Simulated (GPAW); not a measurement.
The system is AlRh.

```xyz
2
Lattice="2.9773 0.0000 0.0000 0.0000 2.9773 0.0000 0.0000 0.0000 2.9773" Properties=species:S:1:pos:R:3 pbc="T T T"
Rh    1.4887    1.4887    1.4887
Al    0.0000    0.0000    0.0000
```

The cell comes from a database or a generator and needn't be the stable form of this composition.

Base run:

```yaml
Program: GPAW 26.7.0
Functional: BLYP
Potentials_or_basis: PAW data sets generated in the run's folder for this functional
Cutoff: 600 eV
Basis: pw
k_mesh: 9 × 9 × 9
Occupations: fermi-dirac, width 0.05 eV
Spin: no spin polarisation
```

Its results: pressure 12.8 GPa.

Task: The run is repeated on the same cell with these changes: functional from BLYP to PBEsol. What comes out?

Result: Pressure 0.7 GPa.

PBEsol binds more tightly than BLYP, so the same cell stands under less pressure.

Wall time of the runs with 2 atoms in the input: PBEsol band structure, 39 s; BLYP band structure, 51 s. They ran on one thread of Arm Neoverse V1. This isn't a like-for-like benchmark. The hosts were shared with other jobs.
